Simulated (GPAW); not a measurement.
# Zn: relaxation of cell and atoms with PBEsol

The system is Zn.

```
CELL_PARAMETERS angstrom
2.67000 0.00000 0.00000
-1.33500 2.31229 0.00000
0.00000 0.00000 4.96600
ATOMIC_POSITIONS crystal
Zn 0.66667 0.33333 0.75000
Zn 0.33333 0.66667 0.25000
```

* Program: GPAW 26.7.0
* Task: relaxation of cell and atoms
* Functional: PBEsol
* Potentials or basis: PAW data sets generated in the run's folder for this functional
* Cutoff: 600 eV
* Basis: pw
* k mesh: 8 × 8 × 4
* Occupations: fermi-dirac, width 0.05 eV
* Spin: no spin polarisation
* Target pressure: 30 GPa
* Maxiter: 150
* Optimizer: BFGS
* Fmax: 0.02 eV/Å
* Max steps: 60
* Target pressure: 30 GPa
* Convergence: density=1e-05 forces=0.0001

| Property | Result |
| --- | --- |
| Relaxed volume | 11.48 Å³/atom |
| Relaxed cell | a = 2.512 Å, b = 2.512 Å, c = 4.200 Å, α = 90.00°, β = 90.00°, γ = 120.00° |
| Space group after relaxing (to 0.05 Å) | P6_3/mmc (No. 194) |
| Energy change on relaxing (the enthalpy is what falls) | +139.2 meV/atom |
| Ionic steps | 8 |
| Pressure after relaxing | 30.0 GPa |
| Band gap on the k mesh | none (metal or under the smearing width) |

The path:
```csv
step,energy change (eV),largest force (eV/Å),pressure (GPa),volume (Å³)
1,0.0000,0.0000,-5.70,30.66
2,-0.0430,0.0000,-0.20,28.50
3,0.6264,0.0000,44.33,21.93
4,0.2989,0.0000,28.54,23.30
5,0.2808,0.0000,28.58,23.24
6,0.2933,0.0000,30.69,22.88
7,0.2836,0.0000,30.25,22.93
8,0.2783,0.0000,29.99,22.96
```

Final structure:
```cif
data_structure
_symmetry_space_group_name_H-M 'P 1'
_symmetry_Int_Tables_number 1
_cell_length_a 2.5122
_cell_length_b 2.5122
_cell_length_c 4.2005
_cell_angle_alpha 90.000
_cell_angle_beta 90.000
_cell_angle_gamma 120.000
_cell_volume 22.96
loop_
_atom_site_label
_atom_site_type_symbol
_atom_site_fract_x
_atom_site_fract_y
_atom_site_fract_z
_atom_site_occupancy
Zn1 Zn 0.66667 0.33333 0.75000 1
Zn2 Zn 0.33333 0.66667 0.25000 1
```

Levels at points of the mesh, in eV from the Fermi level:
| k point | band 8 | band 9 | band 10 | band 11 | band 12 | band 13 | band 14 | band 15 | band 16 | band 17 |
| --- | --- | --- | --- | --- | --- | --- | --- | --- | --- | --- |
| (0.00, 0.00, 0.00) | -8.51 | -8.51 | -7.97 | -7.97 | -4.92 | -1.64 | 18.39 | 18.39 | 19.08 | 20.11 |
| (0.00, 0.00, 0.50) | -8.94 | -8.15 | -8.15 | -8.15 | -8.15 | 7.72 | 7.72 | 19.86 | 19.86 | 20.34 |
| (0.50, 0.50, 0.00) | -7.89 | -7.85 | -7.78 | -4.58 | -3.25 | 3.60 | 3.82 | 6.33 | 6.36 | 9.77 |
| (0.50, 0.50, 0.50) | -8.00 | -7.81 | -7.81 | -3.44 | -3.44 | 0.06 | 0.06 | 12.55 | 12.55 | 13.54 |

Run time: 2.3 min on 1 thread of Intel(R) Xeon(R) Processor @ 2.50GHz (Skylake/Cascade Lake) (shared host), peak memory 0.23 GiB.

Caveat: the real-space grid changes only in steps as the cell moves; the volume moved by over 15 % at a fixed basis, so the end points are rough.
